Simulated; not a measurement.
## A crystal of composition Pd6Cl12 at more than one level of theory

Plane-wave PAW calculations, scalar-relativistic unless spin-orbit coupling is named; Γ-centred meshes, relaxations with the symmetry kept. Pressure is positive in compression. No spin polarisation at the first level.

Cutoff 420 eV; k points 3×3×3 on the computed 18-atom cell (Γ-centred); Gaussian smearing, width 0.02 eV; no spin polarisation.

Structure relaxed with PBE+D3(BJ):

```
Pd Cl
1.0
     6.50376    3.75495    2.84995
    -6.50376    3.75495    2.84995
     0.00000   -7.50990    2.84995
Pd Cl
6 12
Cartesian
  -1.7991 -0.6128 7.1733
  0.3689 1.8645 7.1733
  1.4302 -1.2517 7.1733
  1.7991 0.6128 1.3765
  -0.3689 -1.8645 1.3765
  -1.4302 1.2517 1.3765
  4.3487 1.2991 2.8648
  -1.0493 -4.4156 2.8648
  -3.2994 3.1165 2.8648
  -4.3487 -1.2991 5.6851
  1.0493 4.4156 5.6851
  3.2994 -3.1165 5.6851
  -1.8096 -0.6203 2.7114
  1.4420 -1.2570 2.7114
  0.3676 1.8773 2.7114
  1.8096 0.6203 5.8385
  -1.4420 1.2570 5.8385
  -0.3676 -1.8773 5.8385
```

Problem. What changes with r2SCAN (relaxed anew)?

Solution.
| level | cell | cutoff (eV) | k mesh | primitive cell | V (Å³/atom) | P (GPa; residual where relaxed) | gap on mesh (eV) |
| --- | --- | --- | --- | --- | --- | --- | --- |
| PBE+D3(BJ) | relaxed | 420 | 3×3×3 | a = 8.03 Å, b = 8.03 Å, c = 8.03 Å, α = 108.13°, β = 108.13°, γ = 108.13° | 23.2 | 0.03 | 1.25 |
| r2SCAN | relaxed | 500 | 3×3×3 | a = 8.19 Å, b = 8.19 Å, c = 8.19 Å, α = 107.90°, β = 107.90°, γ = 107.90° | 24.8 | 0.01 | 1.58 |

The gap is read on a mesh, which can miss the band edges, so it can be too wide.

Cost: 2 runs of about 13 core-minutes in all, on Intel Xeon Processor @ 2.50GHz (Skylake/Cascade Lake) (shared hosts).